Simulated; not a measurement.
# SrAlSi (P-6m2): further runs

Aim: see how the results for SrAlSi move with the level of theory and the settings. Levels: RPBE, PBE. Tasks: single point.

Everything below comes from runs of the program. Logs are shortened: lines on timing, memory, paths and dates and some standing lists are left out, and cuts for length are marked.

## Step 1: Starting point

Symmetry: P-6m2, No. 187, hexagonal system. The conventional cell has a = 4.250 Å, b = 4.250 Å, c = 4.779 Å, α = 90.00°, β = 90.00°, γ = 120.00°. Sr (site symmetry -6m2) is surrounded by 6 Si at 3.43 Å and 6 Al at 3.43 Å. Around Si (site symmetry -6m2) lie 3 Al at 2.45 Å. Al (site symmetry -6m2) has 3 Si at 2.45 Å as nearest neighbours.

Measurements of this composition are mostly on another form, of space group No. 191.

## Step 2: Single point, RPBE

Input file input.yaml:

```yaml
crystal:
  lattice:
    - [4.2497802178, 0.0, 0.0]
    - [-2.1248901089, 3.6804176291, 0.0]
    - [0.0, 0.0, 4.77949609]
  atoms:
    - { symbol: Sr, position: [0.0, 0.0, 0.0] }
    - { symbol: Si, position: [0.3333333333, 0.6666666667, 0.5] }
    - { symbol: Al, position: [0.6666666667, 0.3333333333, 0.5] }
hamiltonian:
  xc: rpbe
  pseudopotentials: { kind: paw }
kpoints:
  mp_grid: { grid: [7, 7, 6] }
scf:
  occupations: { method: gaussian, width: 0.05 }
output:
  forces: true
  stress: true
  eigenvalues: true
```

Potentials or basis: built-in PAW.

The run is started by

```sh
$ dft run input.yaml --threads 2 --pin off --max-ram 5632MiB --backend cpu --events-out ev --progress --plain --runs-dir out
```

The program printed:

```text
Warning: RAYON_NUM_THREADS=2 ignored (pool sized by the plan → 2); use --threads N
Engine: dft, x86_64-unknown-linux-gnu
Pseudopotentials: kind: paw
Pseudopotential: Sr, paw, valence charge 10, recommended cutoff 420 eV (normal), Sr.paw
Pseudopotential: Si, paw, valence charge 4, recommended cutoff 420 eV (normal), Si.paw
Pseudopotential: Al, paw, valence charge 3, recommended cutoff 420 eV (normal), Al.paw
Functional definition: RPBE
  parameter kappa = 0.804
  parameter beta = 0.06672455060314922
  exchange = rpbe_x(kappa = kappa, mu = beta*pi^2/3)
  correlation = pbe_c(beta = beta)
Crystal: 3 atoms, lattice volume = 74.756 Å³
Basis set: ecut = 420 eV, 1473 PW (Γ), exchange–correlation on 60×60×64 points (8 copies of the dense FFT grid, shifted against one another)
Bands: 13, of which v1, the nominal top of the filled ones, is band 9 counted from 1 (8 counted from 0)
Symmetry: 12 space group operations
Space group: P-6m2 (ITA 187), of the structure as read, at distance tolerance 4.2e-5 Å
k-points: 32 of 294 (time reversal used)
Non-local potential: Sr, projectors of the file, l = 0: 3, l = 1: 2, l = 2: 2
Non-local potential: Si, projectors of the file, l = 0: 2, l = 1: 2, l = 2: 2
Non-local potential: Al, projectors of the file, l = 0: 2, l = 1: 2, l = 2: 1
PAW form: soft (Blöchl's): semilocal exchange-correlation on the pseudo side does not see the compensation charge
PAW frozen core: Sr, regenerated for the run's functional, and the local potential with it (the file was generated under x = pbe(κ = 0.804, μ = 0.2195149727645171), c = pbe(β = 0.06672455060314922))
PAW frozen core: Si, regenerated for the run's functional, and the local potential with it (the file was generated under x = pbe(κ = 0.804, μ = 0.2195149727645171), c = pbe(β = 0.06672455060314922))
PAW frozen core: Al, regenerated for the run's functional, and the local potential with it (the file was generated under x = pbe(κ = 0.804, μ = 0.2195149727645171), c = pbe(β = 0.06672455060314922))
PAW one-centre angular grid: Sr, 110 points (default); XC on 64 Gauss nodes
PAW one-centre angular grid: Si, 110 points (default); XC on 64 Gauss nodes
PAW one-centre angular grid: Al, 110 points (default); XC on 64 Gauss nodes
Initial density: superposition of atomic densities (neutral atoms: chi_scale 0, normalization atom), corrected by the library's trained network
Initial wavefunctions: pseudopotential atomic-orbital guess
Functional: x = rpbe, c = pbe(β = 0.06672455060314922)
SCF iter   1: F=—  HF=-4731.491717 eV  |F-HF|=—  |Δ(HF+E_count)|=         —  Δρ=3.04e-3  dr2=1.76e-2  ethr=1.77e-3  ⟨swp⟩=7.3  Hψ=3204  notcnv=0
preconditioner: auto → none  [insulator: Δε(μ)=0.117 eV  Ē_g=6.656 eV  σ=0.050 eV  W_gap=0.82  n_scr=8 (ndim 8)  ℏωp=12.9 eV  f_vac=0.000  D(μ)=0.64/eV (n_scr^D=0)  ε∞_Penn≈4.7]
SCF iter   2: F=—  HF=-4731.487722 eV  |F-HF|=—  |Δ(HF+E_count)|=   3.99e-3  Δρ=1.10e-3  dr2=8.74e-4  ethr=1.04e-4  ⟨swp⟩=2.4  Hψ=953  notcnv=0  defer=13
SCF iter   3: F=—  HF=-4731.487960 eV  |F-HF|=—  |Δ(HF+E_count)|=   2.37e-4  Δρ=5.57e-4  dr2=1.88e-4  ethr=5.14e-6  ⟨swp⟩=2.8  Hψ=642  notcnv=0  defer=13
SCF iter   4: F=—  HF=-4731.488083 eV  |F-HF|=—  |Δ(HF+E_count)|=   1.23e-4  Δρ=2.09e-4  dr2=3.59e-5  ethr=1.10e-6  ⟨swp⟩=2.4  Hψ=571  notcnv=0  defer=13
SCF iter   5: F=—  HF=-4731.488077 eV  |F-HF|=—  |Δ(HF+E_count)|=   5.92e-6  Δρ=3.96e-5  dr2=1.44e-6  ethr=2.11e-7  ⟨swp⟩=2.1  Hψ=520  notcnv=0  defer=13
SCF iter   6: F=-4731.488078 eV  HF=-4731.488078 eV  |F-HF|=1.67e-8  |Δ(HF+E_count)|=   7.10e-7  Δρ=6.75e-6  dr2=5.89e-8  ethr=5.88e-10  ⟨swp⟩=6.6  Hψ=2383  notcnv=0
SCF 1 converged in 6 iterations: F = -4731.488078 eV  dr2 = 5.89e-8
SCF converged after 6 iterations
Free energy (F): -4731.488078 eV
Harris-Foulkes:  -4731.488078 eV  (|F-HF|=1.67e-8)
Internal energy: -4731.487156 eV  (E = F + TS)
E sigma→0 (E₀):  -4731.487617 eV
Entropy (-TS):   -0.000922 eV (-0.307 meV/atom)
Fermi energy:    7.373591 eV
--- Per-component energies (eV) ---
  E_band       = -86.108693
  E_kinetic    = 307.422890
  E_local      = -702.021092  (includes V_loc(G=0)·N_el)
  E_nonlocal   = 236.122416
  E_hartree    = 177.404607
  E_xc         = -268.402232
  E_vxc        = -236.890919  (∫ρ·V_xc dr)
  E_paw        = -3686.697547  (= ΣΔE_a)
  E_vpaw       = -45.549533  (= ΣTr[D̂ρ^β])
  E_aug_tail   = 0.000004  (compensation charges beyond the density's cutoff)
  E_ewald      = -795.208076
  E_core_change = -0.108124  (= ΣΔE_core)
  E_smearing   = -0.000922  (= −TS)
  E_closure    = 0.000000  (closes the sum)
  Σ components = -4731.488078   (vs F -4731.488078, Δ=0.00e0)
--- Forces (eV/Å), atoms counted from 1 ---
  atom   1  Sr    -0.00000000    -0.00000000     0.00000000
  atom   2  Si     0.00000000    -0.00000000     0.00000000
  atom   3  Al     0.00000000     0.00000000     0.00000000
  max |Σ_I F_I| component: 3.70e-17 eV/Å
--- Stress (GPa, compression-positive) ---
        2.071710       0.000000       0.000000
        0.000000       2.071710       0.000000
        0.000000       0.000000       1.320599
  P = ⅓ Tr σ = 1.8213 GPa (18.213 kbar)
--- Band table (eV; the first three rows and the last of 32) ---
  k-point 0: bands = ["-28.0163", "-10.1182", "-9.9723", "-9.9723", "-2.3516", "5.5770", "6.0204", "6.0204", "7.0174", "8.3157", "9.7833", "9.7833", "11.6456"]
  k-point 1: bands = ["-28.0159", "-10.1391", "-9.9711", "-9.9711", "-2.2271", "4.6601", "6.0930", "6.0930", "7.9966", "8.5102", "9.3359", "9.3359", "11.2795"]
  k-point 2: bands = ["-28.0152", "-10.1801", "-9.9688", "-9.9688", "-1.9530", "3.6176", "6.2542", "6.2542", "8.6491", "8.8325", "8.8325", "9.6550", "10.3638"]
  k-point 31: bands = ["-28.0031", "-10.1330", "-10.1145", "-10.0668", "-0.4292", "1.7118", "3.9742", "5.5667", "6.5600", "9.8139", "10.9192", "11.4890", "12.2926"]
```

Wall time 1.2 s (2 threads of AMD EPYC 7R43 (Zen 3), shared host); peak memory 0.4 GiB.

What came out:

* Free energy: -4731.4881 eV
* Pressure: 1.8 GPa
* Band gap on the k mesh: none (metal or under the smearing width)

Caveat: the PAW data sets come from PBE, with cores solved anew for the run's functional, which leaves a small shift of forces and pressure.

## Step 3: Single point, PBE

input.yaml, as its differences from that of step 2:

```diff
@@ -10,3 +10,3 @@
 hamiltonian:
-  xc: rpbe
+  xc: pbe
   pseudopotentials: { kind: paw }
@@ -15,3 +15,3 @@
 scf:
-  occupations: { method: gaussian, width: 0.05 }
+  occupations: { method: gaussian, width: 0.1 }
 output:
```

Potentials or basis: built-in PAW.

The run is started by

```sh
$ dft run input.yaml --threads 2 --pin off --max-ram 5632MiB --backend cpu --events-out ev --progress --plain --runs-dir out
```

The program printed:

```text
Warning: RAYON_NUM_THREADS=2 ignored (pool sized by the plan → 2); use --threads N
[... 5 set-up lines as earlier in the session ...]
Functional definition: PBE
[... 2 set-up lines as earlier in the session ...]
  exchange = pbe_x(kappa = kappa, mu = beta*pi^2/3)
[... 1 set-up line as earlier in the session ...]
Crystal: 3 atoms, lattice volume = 74.756 Å³
Basis set: ecut = 420 eV, 1473 PW (Γ), exchange–correlation on 60×60×64 points (8 copies of the dense FFT grid, shifted against one another)
Bands: 13, of which v1, the nominal top of the filled ones, is band 9 counted from 1 (8 counted from 0)
[... 2 set-up lines as earlier in the session ...]
k-points: 32 of 294 (time reversal used)
[... 9 set-up lines as earlier in the session ...]
Functional: x = pbe(κ = 0.804, μ = 0.2195149727645171), c = pbe(β = 0.06672455060314922)
SCF iter   1: F=—  HF=-4718.743650 eV  |F-HF|=—  |Δ(HF+E_count)|=         —  Δρ=2.95e-3  dr2=1.78e-2  ethr=1.77e-3  ⟨swp⟩=6.9  Hψ=3126  notcnv=0
preconditioner: auto → none  [insulator: Δε(μ)=0.119 eV  Ē_g=6.629 eV  σ=0.100 eV  W_gap=0.58  n_scr=8 (ndim 8)  ℏωp=12.9 eV  f_vac=0.000  D(μ)=0.74/eV (n_scr^D=2)  ε∞_Penn≈4.8]
SCF iter   2: F=—  HF=-4718.739268 eV  |F-HF|=—  |Δ(HF+E_count)|=   4.38e-3  Δρ=1.02e-3  dr2=9.60e-4  ethr=1.05e-4  ⟨swp⟩=2.2  Hψ=819  notcnv=0  defer=1
SCF iter   3: F=—  HF=-4718.739315 eV  |F-HF|=—  |Δ(HF+E_count)|=   4.67e-5  Δρ=4.84e-4  dr2=2.00e-4  ethr=5.65e-6  ⟨swp⟩=2.2  Hψ=547  notcnv=0  defer=1
SCF iter   4: F=—  HF=-4718.739366 eV  |F-HF|=—  |Δ(HF+E_count)|=   5.07e-5  Δρ=2.13e-4  dr2=4.34e-5  ethr=1.18e-6  ⟨swp⟩=1.0  Hψ=405  notcnv=0  defer=1
SCF iter   5: F=—  HF=-4718.739354 eV  |F-HF|=—  |Δ(HF+E_count)|=   1.15e-5  Δρ=5.01e-5  dr2=2.15e-6  ethr=2.55e-7  ⟨swp⟩=2.0  Hψ=545  notcnv=0  defer=1
SCF iter   6: F=-4718.739355 eV  HF=-4718.739355 eV  |F-HF|=4.68e-10  |Δ(HF+E_count)|=   4.64e-7  Δρ=9.61e-6  dr2=6.67e-8  ethr=5.88e-10  ⟨swp⟩=6.5  Hψ=2658  notcnv=0
SCF 1 converged in 6 iterations: F = -4718.739355 eV  dr2 = 6.67e-8
SCF converged after 6 iterations
Free energy (F): -4718.739355 eV
Harris-Foulkes:  -4718.739355 eV  (|F-HF|=4.68e-10)
Internal energy: -4718.735248 eV  (E = F + TS)
E sigma→0 (E₀):  -4718.737301 eV
Entropy (-TS):   -0.004107 eV (-1.369 meV/atom)
Fermi energy:    7.254987 eV
--- Per-component energies (eV) ---
  E_band       = -87.489102
  E_kinetic    = 307.200155
  E_local      = -703.590119  (includes V_loc(G=0)·N_el)
  E_nonlocal   = 238.030128
  E_hartree    = 177.320415
  E_xc         = -267.616813
  E_vxc        = -236.966674  (∫ρ·V_xc dr)
  E_paw        = -3674.870941  (= ΣΔE_a)
  E_vpaw       = -46.802437  (= ΣTr[D̂ρ^β])
  E_aug_tail   = 0.000003  (compensation charges beyond the density's cutoff)
  E_ewald      = -795.208076
  E_smearing   = -0.004107  (= −TS)
  E_closure    = 0.000000  (closes the sum)
  Σ components = -4718.739355   (vs F -4718.739355, Δ=0.00e0)
--- Forces (eV/Å), atoms counted from 1 ---
  atom   1  Sr     0.00000000    -0.00000000     0.00000000
  atom   2  Si     0.00000000    -0.00000000     0.00000000
  atom   3  Al     0.00000000     0.00000000     0.00000000
  max |Σ_I F_I| component: 4.63e-17 eV/Å
--- Stress (GPa, compression-positive) ---
        0.544287       0.000000       0.000000
        0.000000       0.544287       0.000000
        0.000000       0.000000      -0.186459
  P = ⅓ Tr σ = 0.3007 GPa (3.007 kbar)
--- Band table (eV; the first three rows and the last of 32) ---
  k-point 0: bands = ["-28.0796", "-10.1842", "-10.0346", "-10.0346", "-2.4522", "5.5010", "5.9311", "5.9311", "6.8750", "8.1578", "9.6904", "9.6904", "11.5035"]
  k-point 1: bands = ["-28.0792", "-10.2055", "-10.0335", "-10.0335", "-2.3265", "4.5644", "6.0047", "6.0047", "7.8640", "8.3549", "9.2325", "9.2325", "11.1368"]
  k-point 2: bands = ["-28.0785", "-10.2473", "-10.0311", "-10.0311", "-2.0494", "3.5140", "6.1685", "6.1685", "8.4867", "8.7232", "8.7232", "9.5171", "10.2255"]
  k-point 31: bands = ["-28.0662", "-10.1995", "-10.1796", "-10.1310", "-0.5295", "1.6053", "3.8942", "5.4774", "6.4661", "9.6659", "10.7822", "11.3797", "12.1360"]
```

It took 1.2 s on 2 threads of AMD EPYC 7R43 (Zen 3), shared host; peak memory 0.4 GiB.

Results:

| Item | Value |
| --- | --- |
| Free energy | -4718.7394 eV |
| Pressure | 0.3 GPa |
| Band gap on the k mesh | none (metal or under the smearing width) |

Stress tensor (GPa, compression positive):
```
 0.54  0.00  0.00
 0.00  0.54  0.00
 0.00  0.00 -0.19
```

Levels at points of the mesh, in eV from the Fermi level:
```csv
k point,band 6,band 7,band 8,band 9,band 10,band 11
"(0.00, 0.00, 0.00)",-1.75,-1.32,-1.32,-0.38,0.90,2.44
"(0.00, 0.00, -0.50)",-4.16,-0.99,-0.99,1.30,1.30,1.44
```
